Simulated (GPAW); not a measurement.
A calculation with GPAW 26.7.0 of BaLiF3 (ASE script, structure typed inline):

The input run.py:

```python
from ase import Atoms
from ase.dft.bandgap import bandgap
from ase.io import write
from ase.units import GPa
from gpaw import GPAW, PW

atoms = Atoms(['Ba', 'F', 'F', 'F', 'Li'],
              cell=[[3.98858164, 0.0, 0.0],
                    [0.0, 3.98858164, 0.0],
                    [0.0, 0.0, 3.98858164]],
              scaled_positions=[[0.0, 0.0, 0.0],
                                [0.5, 0.0, 0.5],
                                [0.5, 0.5, 0.0],
                                [0.0, 0.5, 0.5],
                                [0.5, 0.5, 0.5]],
              pbc=True)

calc = GPAW(mode=PW(800),
            xc='PBE',
            kpts={'size': (7, 7, 7), 'gamma': True},
            occupations={'name': 'fermi-dirac', 'width': 0.05},
            nbands=29,
            convergence={'density': 1e-05, 'energy': 1e-05},
            maxiter=150,
            txt='gpaw.txt')
atoms.calc = calc
energy = atoms.get_potential_energy()
forces = atoms.get_forces()
stress = atoms.get_stress()
calc.write('gs.gpw')
write('result.traj', atoms)
print(f'Energy: {energy:.6f} eV')
print('Forces (eV/A):')
print(forces.round(4))
print('Stress (GPa):', (stress / GPa).round(3))
print('Fermi level:', round(calc.get_fermi_level(), 4), 'eV')
print(f'Gap: {bandgap(calc)[0]:.4f} eV, direct: {bandgap(calc, direct=True)[0]:.4f} eV')
```

Potentials or basis: GPAW PAW data sets (gpaw-data 1.2.1), pw.

Run with:

```console
$ OMP_NUM_THREADS=1 python run.py
```

The cell comes from a database or a generator and needn't be the stable form of this composition.

Problem. Write the same calculation in another form: native input, structure from a P1 CIF.

Solution. As run:

File run.py:

```python
from ase.io import read
from gpaw import PW
from gpaw.dft import DFT

atoms = read('BaLiF3.cif')

dft = DFT(atoms,
          mode=PW(800),
          xc='PBE',
          kpts={'size': (7, 7, 7), 'gamma': True},
          occupations={'name': 'fermi-dirac', 'width': 0.05},
          nbands=29,
          convergence={'density': 1e-05, 'energy': 1e-05},
          maxiter=150,
          txt='gpaw.txt')
print(f'Energy: {dft.calculate_energy():.6f} eV')
print('Forces (eV/A):')
print(dft.calculate_forces().round(4))
print('Stress (eV/A^3):', dft.calculate_stress().round(6))
dft.write_gpw_file('gs.gpw')
```

BaLiF3.cif

```cif
data_BaLiF3
_cell_length_a 3.98858164
_cell_length_b 3.98858164
_cell_length_c 3.98858164
_cell_angle_alpha 90.00000000
_cell_angle_beta 90.00000000
_cell_angle_gamma 90.00000000
_space_group_name_H-M_alt 'P1'
_space_group_name_Hall 'P 1'
_space_group_IT_number 1
loop_
_space_group_symop_operation_xyz
'x,y,z'
loop_
_atom_site_label
_atom_site_type_symbol
_atom_site_symmetry_multiplicity
_atom_site_Wyckoff_symbol
_atom_site_fract_x
_atom_site_fract_y
_atom_site_fract_z
_atom_site_occupancy
Ba1 Ba 1 a 0.0000000000 0.0000000000 0.0000000000 1
F1 F 1 a 0.5000000000 0.0000000000 0.5000000000 1
F2 F 1 a 0.5000000000 0.5000000000 0.0000000000 1
F3 F 1 a 0.0000000000 0.5000000000 0.5000000000 1
Li1 Li 1 a 0.5000000000 0.5000000000 0.5000000000 1
```

Potentials or basis: GPAW PAW data sets (gpaw-data 1.2.1), pw.

Command:

```bash
$ OMP_NUM_THREADS=1 python run.py
```

Both were run:

|  | ASE script, structure typed inline | native input, structure from a P1 CIF |
| --- | --- | --- |
| Pressure | 2.3 GPa | 2.3 GPa |
| Band gap on the k mesh | 6.67 eV, direct | 6.67 eV, direct |

Keys that steer only the numerical path or the files written may differ.

Caveat: spin-orbit coupling is left out, which moves the levels of the heavy elements; an odd mesh through Γ misses points on the zone boundary, where band edges often lie.

Run times: of two timed runs behind this (PBE single point; inputs of 5 atoms), the shorter needed 76 s of wall time and the longer 85 s, on one thread of AMD EPYC (Zen 3). The hosts were shared, so the times are rough.
